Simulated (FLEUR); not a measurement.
# BaHg (Pm-3m) in FLEUR: convergence with k mesh

Aim: find how far k mesh must go before the results for BaHg settle, at PBE. This setting moves, with any that are tied to it; all else stays.

Program: FLEUR MaX-R8.1 (later development tree). These are calculated values, not measurements. Logs are shortened: lines on timing, memory, paths and dates and some standing lists are left out, and cuts for length are marked.

## 1. The structure

Symmetry: Pm-3m, No. 221, cubic system. Conventional cell: a = 4.179 Å, b = 4.179 Å, c = 4.179 Å, α = 90.00°, β = 90.00°, γ = 90.00°. Around Hg (site symmetry m-3m) lie 8 Ba at 3.62 Å. Ba (site symmetry m-3m) has 8 Hg at 3.62 Å as nearest neighbours.

The cell comes from a database or a generator and needn't be the stable form of this composition.

## 2. With k mesh 2 × 2 × 2

Input file inp.xml:

```xml
<?xml version="1.0" encoding="UTF-8" standalone="no"?>
<fleurInput fleurInputVersion="0.39">
   <comment>
      BaHg                                                                                                
   </comment>
   <calculationSetup>
      <cutoffs Kmax="4.1" Gmax="12.7" GmaxXC="12.7" numbands="0"/>
      <scfLoop itmax="60" minDistance="0.00001" maxIterBroyd="15" imix="Anderson" alpha="0.05" precondParam="0.0" spinf="2.0" sdNocoIR="T"/>
      <coreElectrons ctail="T" frcor="F" kcrel="0" coretail_lmax="0"/>
      <xcFunctional name="pbe" relativisticCorrections="F"/>
      <magnetism jspins="1"/>
      <soc l_soc="F" theta="0.0" phi="0.0" spav="F"/>
      <expertModes spex="0" secvar="F"/>
      <geometryOptimization l_f="T" forcealpha="1.0" forcemix="BFGS" epsdisp="0.0005" epsforce="0.0002"/>
      <ldaU l_linMix="F" mixParam="0.05" spinf="1.0"/>
   </calculationSetup>
   <cell>
      <bzIntegration valenceElectrons="40.0" mode="hist" fermiSmearingEnergy="0.00183747">
         <kPointListSelection listName="default-1"/>
         <!-- k-points included here -->
         <xi:include xmlns:xi="http://www.w3.org/2001/XInclude" href="kpts.xml"> </xi:include>
      </bzIntegration>
      <!-- symmetry operations included here -->
      <xi:include xmlns:xi="http://www.w3.org/2001/XInclude" href="sym.xml"> </xi:include>
      <bulkLattice scale="1.0">
         <bravaisMatrix>
            <row-1>    7.8967120160225406     0.0000000000000000     0.0000000000000000</row-1>
            <row-2>    0.0000000000000000     7.8967120160225406     0.0000000000000000</row-2>
            <row-3>    0.0000000000000000     0.0000000000000000     7.8967120160225406</row-3>
         </bravaisMatrix>
      </bulkLattice>
   </cell>
   <atomSpecies>
      <species name="Mercury (Hg)" element="Hg" atomicNumber="80">
         <mtSphere radius="2.66" gridPoints="879" logIncrement="0.015"/>
         <atomicCutoffs lmax="11" lnonsphr="8"/>
         <electronConfig flipSpins="F">
            <coreConfig>(1s1/2) (2s1/2) (2p1/2) (2p3/2) (3s1/2) (3p1/2) (3p3/2) (4s1/2) (3d3/2) (3d5/2) (4p1/2) (4p3/2) (4d3/2) (4d5/2) (4f5/2) (4f7/2)</coreConfig>
            <valenceConfig>(5s1/2) (5p1/2) (5p3/2) (6s1/2) (5d3/2) (5d5/2)</valenceConfig>
         </electronConfig>
         <energyParameters s="6" p="6" d="5" f="5"/>
         <lo type="SCLO" l="0" n="5" eDeriv="0"/>
         <lo type="SCLO" l="1" n="5" eDeriv="0"/>
         <lo type="SCLO" l="1" n="5" eDeriv="1"/>
         <lo type="SCLO" l="2" n="5" eDeriv="2"/>
         <lo type="SCLO" l="3" n="5" eDeriv="2"/>
      </species>
      <species name="Barium (Ba)" element="Ba" atomicNumber="56">
         <mtSphere radius="2.66" gridPoints="879" logIncrement="0.015"/>
         <atomicCutoffs lmax="11" lnonsphr="8"/>
         <electronConfig flipSpins="F">
            <coreConfig>(1s1/2) (2s1/2) (2p1/2) (2p3/2) (3s1/2) (3p1/2) (3p3/2) (4s1/2) (3d3/2) (3d5/2) (4p1/2) (4p3/2)</coreConfig>
            <valenceConfig>(5s1/2) (4d3/2) (4d5/2) (5p1/2) (5p3/2) (6s1/2)</valenceConfig>
         </electronConfig>
         <energyParameters s="6" p="5" d="4" f="4"/>
         <lo type="SCLO" l="0" n="5" eDeriv="0"/>
         <lo type="HELO" l="1" n="6" eDeriv="0"/>
         <lo type="HELO" l="1" n="6" eDeriv="1"/>
         <lo type="HELO" l="2" n="5" eDeriv="0"/>
         <lo type="HELO" l="2" n="5" eDeriv="1"/>
         <lo type="SCLO" l="3" n="4" eDeriv="2"/>
      </species>
   </atomSpecies>
   <atomGroups>
      <atomGroup species="Mercury (Hg)">
         <relPos label="                   1">1.000/2.000 1.000/2.000 1.000/2.000</relPos>
         <force calculate="T" relaxXYZ="TTT"/>
      </atomGroup>
      <atomGroup species="Barium (Ba)">
         <relPos label="                   2">.0000000000 .0000000000 .0000000000</relPos>
         <force calculate="T" relaxXYZ="TTT"/>
      </atomGroup>
   </atomGroups>
   <output dos="F" band="F" slice="F">
      <checks vchk="F" cdinf="F"/>
      <bandDOS minEnergy="-.5*Htr" maxEnergy="0.5*Htr" sigma="0.015" storeEVData="T"/>
      <vacuumDOS vacdos="F" integ="F" star="F" nstars="0" locx1="0.0" locy1="0.0" locx2="0.0" locy2="0.0" nstm="0" tworkf="0.0"/>
      <unfoldingBand unfoldBand="F" supercellX="1" supercellY="1" supercellZ="1"/>
      <plotting iplot="0" polar="F">
         <plot TwoD="T" vec1="  1.0  0.0  0.0" vec2="  0.0  1.0  0.0" vec3="  0.0  0.0  1.0" zero="  0.0  0.0  0.0" file="plot"/>
      </plotting>
      <chargeDensitySlicing numkpt="0" minEigenval="0.0" maxEigenval="0.0" nnne="0" pallst="F"/>
      <specialOutput eonly="F"/>
      <moessbauerParams electricFieldGradient="T" isomerShift="T" coreHyperfine="T" valenceHyperfine="T"/>
      <magneticCircularDichroism mcd="F" energyLo="-10.0" energyUp="0.0"/>
   </output>
  <!-- We include the file relax.xml here to enable relaxations (see documentation) -->
  <xi:include xmlns:xi="http://www.w3.org/2001/XInclude" href="relax.xml"> <xi:fallback/> </xi:include>
</fleurInput>
```

Input file crystal.txt:

```
BaHg
&input cartesian=F /
4.1787600400  0.0000000000  0.0000000000
0.0000000000  4.1787600400  0.0000000000
0.0000000000  0.0000000000  4.1787600400
1.8897261246
1.0 1.0 1.0

2
80 0.5000000000  0.5000000000  0.5000000000
56 0.0000000000  0.0000000000  0.0000000000

&kpt div1=2 div2=2 div3=2 gamma=T /
```

Potentials or basis: all-electron, FLAPW.

Command:

```sh
> inpgen -f crystal.txt -profile fastHighL
> # inp.xml edited to the form shown
> fleur_MPI
```

The program printed:

```text
Welcome to FLEUR        (www.flapw.de)
      MaX-Release 8.1          (www.max-centre.eu)

 ========== k-point set info ==========
 Selected k-point list: default-1
 k-point list type: mesh
 2 x 2 x 2
 Number of k points: 4

 ------------Calculation Setup---------------------------
 Number of MPI-tasks      :            1
 Number of PE/node        :            1
 Number of OMP-threads    :            1
 Most efficient MPI parallelization for:
           1           2           4
 Additional eigenvalue parallelization possible
 Number of basis functions:          671
 Approximate size of matrices (H+S) per k-point:         0.007 GB
 --------------------------------------------------------
 Iteration:     1   Distance:       7.13009827 me/bohr^3
 Iteration:     2   Distance:       6.56370245 me/bohr^3
 Iteration:     3   Distance:       3.27893143 me/bohr^3
 Iteration:     4   Distance:       1.39615441 me/bohr^3
 Iteration:     5   Distance:       0.52472116 me/bohr^3
 Iteration:     6   Distance:       0.07379685 me/bohr^3
 Iteration:     7   Distance:       0.06895565 me/bohr^3
 Iteration:     8   Distance:       0.00834267 me/bohr^3
 Iteration:     9   Distance:       0.00680567 me/bohr^3
 Iteration:    10   Distance:       0.00228923 me/bohr^3
 Iteration:    11   Distance:       0.00020366 me/bohr^3
 Iteration:    12   Distance:       0.00016920 me/bohr^3
 Iteration:    13   Distance:       0.00001904 me/bohr^3
 Iteration:    14   Distance:       0.00000479 me/bohr^3

 ********************************************************************
 Run finished successfully
 Stop message:
   Structural relaxation: Done
 ********************************************************************
```

out.xml (last iteration):

```text
<iteration numberForCurrentRun="   15" overallNumber="   15">
         <energyParameters units="Htr">
            <atomicEP atomType="1" spin="1" branch="6s" branchLowest="-3.95" branchHighest="0.95" value="0.1095640024"/>
            <atomicEP atomType="1" spin="1" branch="6p" branchLowest="-2.04" branchHighest="1.77" value="0.3216123994"/>
            <atomicEP atomType="1" spin="1" branch="5d" branchLowest="-12.40" branchHighest="0.15" value="0.0535059186"/>
            <atomicEP atomType="1" spin="1" branch="5f" branchLowest="-3.14" branchHighest="2.14" value="0.6330902442"/>
            <loAtomicEP atomType="1" spin="1" branch="5s" branchLowest="-27.82" branchHighest="-3.95" value="-3.9476708766"/>
            <loAtomicEP atomType="1" spin="1" branch="5p" branchLowest="-20.75" branchHighest="-2.04" value="-2.1000129436"/>
            <loAtomicEP atomType="1" spin="1" branch="5p" branchLowest="-20.75" branchHighest="-2.04" value="-2.1000129436"/>
            <loAtomicEP atomType="1" spin="1" branch="5d" branchLowest="-12.40" branchHighest="0.15" value="0.0312625113"/>
            <loAtomicEP atomType="1" spin="1" branch="5f" branchLowest="-3.14" branchHighest="2.14" value="0.6330812969"/>
            <atomicEP atomType="2" spin="1" branch="6s" branchLowest="-0.59" branchHighest="3.11" value="0.1910458794"/>
            <atomicEP atomType="2" spin="1" branch="5p" branchLowest="-6.17" branchHighest="0.12" value="-0.2199152319"/>
            <atomicEP atomType="2" spin="1" branch="4d" branchLowest="-27.60" branchHighest="-2.82" value="-2.7819799634"/>
            <atomicEP atomType="2" spin="1" branch="4f" branchLowest="-9.99" branchHighest="0.66" value="0.4504724912"/>
            <loAtomicEP atomType="2" spin="1" branch="5s" branchLowest="-8.48" branchHighest="-0.59" value="-0.7717536509"/>
[... 131 lines left out ...]
            </sumOfEigenvalues>
            <densityCoulombPotentialIntegral value="-47752.8293336599"/>
            <densityEffectivePotentialIntegral value="-48500.9990626606"/>
            <chargeDenXCDenIntegral value="-572.1056370649"/>
            <FockExchangeEnergyValence value="0.0000000000"/>
            <FockExchangeEnergyCore value="0.0000000000"/>
            <atomTypeDependentContributions atomType="1">
               <electronNucleiInteractionDifferentMTs value="24789.4870119138"/>
               <MadelungTerm value="-32.3581094528"/>
            </atomTypeDependentContributions>
            <atomTypeDependentContributions atomType="2">
               <electronNucleiInteractionDifferentMTs value="9879.3211141573"/>
               <MadelungTerm value="-30.8837532744"/>
            </atomTypeDependentContributions>
            <tkbTimesEntropy value="0.0018369018"/>
            <freeEnergy value="-27801.2702483254"/>
            <extrapolationTo0K value="-27801.2693298745"/>
         </totalEnergy>
         <totalForcesOnRepresentativeAtoms units="Htr/bohr">
            <forceTotal atomType="1" x="3.948356" y="3.948356" z="3.948356" F_x="0.00000000" F_y="0.00000000" F_z="0.00000000"/>
            <forceTotal atomType="2" x="0.000000" y="0.000000" z="0.000000" F_x="0.00000000" F_y="0.00000000" F_z="0.00000000"/>
         </totalForcesOnRepresentativeAtoms>
      </iteration>
```

It took 16 s on 1 thread of Intel Xeon 6975P-C (Granite Rapids), shared host; peak memory 0.08 GiB.

What came out:

```yaml
Free_energy: -756511.1029 eV
Band_gap_on_the_k_mesh: none (metal or under the smearing width)
Valence_electrons_inside_the_program's_atomic_spheres: Hg 18.64; Ba 17.39 (radii Hg 2.66, Ba 2.66 bohr)
```

## 3. With k mesh 3 × 3 × 3

inp.xml is that of step 2.

crystal.txt, as its differences from that of step 2:

```diff
@@ -12,2 +12,2 @@
 
-&kpt div1=2 div2=2 div3=2 gamma=T /
+&kpt div1=3 div2=3 div3=3 gamma=T /
```

Potentials or basis: all-electron, FLAPW.

Command:

```sh
> inpgen -f crystal.txt -profile fastHighL
> # inp.xml edited to the form shown
> fleur_MPI
```

Run time: 17 s. Hardware: 1 thread of Intel Xeon 6975P-C (Granite Rapids), shared host; peak memory 0.08 GiB.

Results:

```yaml
Free_energy: -756510.3635 eV
Valence_electrons_inside_the_program's_atomic_spheres: Hg 18.62; Ba 17.41 (radii Hg 2.66, Ba 2.66 bohr)
```

## 4. With k mesh 4 × 4 × 4

inp.xml is that of step 3.

crystal.txt, as its differences from that of step 3:

```diff
@@ -12,2 +12,2 @@
 
-&kpt div1=3 div2=3 div3=3 gamma=T /
+&kpt div1=4 div2=4 div3=4 gamma=T /
```

Command:

```sh
> inpgen -f crystal.txt -profile fastHighL
> # inp.xml edited to the form shown
> fleur_MPI
```

It took 28 s on 1 thread of Intel Xeon 6975P-C (Granite Rapids), shared host; peak memory 0.08 GiB.

Results:

```yaml
Free_energy: -756510.5103 eV
Band_gap_on_the_k_mesh: none (metal or under the smearing width)
Valence_electrons_inside_the_program's_atomic_spheres: Hg 18.61; Ba 17.41 (radii Hg 2.66, Ba 2.66 bohr)
```

## 5. With k mesh 5 × 5 × 5

inp.xml is that of step 4.

crystal.txt, as its differences from that of step 4:

```diff
@@ -12,2 +12,2 @@
 
-&kpt div1=4 div2=4 div3=4 gamma=T /
+&kpt div1=5 div2=5 div3=5 gamma=T /
```

Command:

```sh
> inpgen -f crystal.txt -profile fastHighL
> # inp.xml edited to the form shown
> fleur_MPI
```

Wall time 27 s (1 thread of Intel Xeon 6975P-C (Granite Rapids), shared host); peak memory 0.08 GiB.

What came out:

```
Free energy                                           : -756510.5196 eV
Band gap on the k mesh                                : none (metal or under the smearing width)
Valence electrons inside the program's atomic spheres : Hg 18.61; Ba 17.41 (radii Hg 2.66, Ba 2.66 bohr)
```

## 6. With k mesh 6 × 6 × 6

inp.xml is that of step 5.

crystal.txt, as its differences from that of step 5:

```diff
@@ -12,2 +12,2 @@
 
-&kpt div1=5 div2=5 div3=5 gamma=T /
+&kpt div1=6 div2=6 div3=6 gamma=T /
```

Potentials or basis: all-electron, FLAPW.

Command:

```sh
> inpgen -f crystal.txt -profile fastHighL
> # inp.xml edited to the form shown
> fleur_MPI
```

Wall time 44 s (1 thread of Intel Xeon 6975P-C (Granite Rapids), shared host); peak memory 0.08 GiB.

What came out:

```
Free energy                                           : -756510.5519 eV
Band gap on the k mesh                                : none (metal or under the smearing width)
Valence electrons inside the program's atomic spheres : Hg 18.62; Ba 17.41 (radii Hg 2.66, Ba 2.66 bohr)
```

## 7. With k mesh 7 × 7 × 7

inp.xml is that of step 6.

crystal.txt, as its differences from that of step 6:

```diff
@@ -12,2 +12,2 @@
 
-&kpt div1=6 div2=6 div3=6 gamma=T /
+&kpt div1=7 div2=7 div3=7 gamma=T /
```

Command:

```sh
> inpgen -f crystal.txt -profile fastHighL
> # inp.xml edited to the form shown
> fleur_MPI
```

It took 44 s on 1 thread of Intel Xeon 6975P-C (Granite Rapids), shared host; peak memory 0.08 GiB.

Results:

```
Free energy                                           : -756510.5316 eV
Band gap on the k mesh                                : none (metal or under the smearing width)
Valence electrons inside the program's atomic spheres : Hg 18.62; Ba 17.41 (radii Hg 2.66, Ba 2.66 bohr)
```

## 8. With k mesh 9 × 9 × 9

inp.xml is that of step 7.

crystal.txt, as its differences from that of step 7:

```diff
@@ -12,2 +12,2 @@
 
-&kpt div1=7 div2=7 div3=7 gamma=T /
+&kpt div1=9 div2=9 div3=9 gamma=T /
```

Command:

```sh
> inpgen -f crystal.txt -profile fastHighL
> # inp.xml edited to the form shown
> fleur_MPI
```

Run time: 69 s. Hardware: 1 thread of Intel Xeon 6975P-C (Granite Rapids), shared host; peak memory 0.08 GiB.

What came out:

```yaml
Free_energy: -756510.5396 eV
Band_gap_on_the_k_mesh: none (metal or under the smearing width)
Valence_electrons_inside_the_program's_atomic_spheres: Hg 18.61; Ba 17.41 (radii Hg 2.66, Ba 2.66 bohr)
```

## 9. With k mesh 10 × 10 × 10

inp.xml is that of step 8.

crystal.txt, as its differences from that of step 8:

```diff
@@ -12,2 +12,2 @@
 
-&kpt div1=9 div2=9 div3=9 gamma=T /
+&kpt div1=10 div2=10 div3=10 gamma=T /
```

Potentials or basis: all-electron, FLAPW.

Command:

```sh
> inpgen -f crystal.txt -profile fastHighL
> # inp.xml edited to the form shown
> fleur_MPI
```

It took 1.7 min on 1 thread of Intel Xeon 6975P-C (Granite Rapids), shared host; peak memory 0.08 GiB.

What came out:

* Free energy: -756510.5354 eV
* Band gap on the k mesh: none (metal or under the smearing width)
* Valence electrons inside the program's atomic spheres: Hg 18.62; Ba 17.41 (radii Hg 2.66, Ba 2.66 bohr)

## 10. The series at a glance

| k mesh | energy less the tightest run, at zero smearing (meV/atom) | SCF cycles | CPU time (s) | peak memory (GiB) |
| --- | --- | --- | --- | --- |
| 2 × 2 × 2 | -274.52 | 15 | 16 | 0.08 |
| 3 × 3 × 3 | 82.66 | 16 | 17 | 0.08 |
| 4 × 4 × 4 | 15.05 | 16 | 28 | 0.08 |
| 5 × 5 × 5 | 8.63 | 15 | 27 | 0.08 |
| 6 × 6 × 6 | -9.41 | 15 | 44 | 0.08 |
| 7 × 7 × 7 | 2.05 | 15 | 44 | 0.08 |
| 9 × 9 × 9 | -3.30 | 15 | 69 | 0.08 |
| 10 × 10 × 10 | 0.00 | 15 | 100 | 0.08 |

Not settled before the last step: the energy (to 1 meV/atom). Meshes of other sizes hit other points, so gaps and Fermi surfaces needn't settle smoothly. The tightest run that finished is the yardstick and may itself not be fully converged.
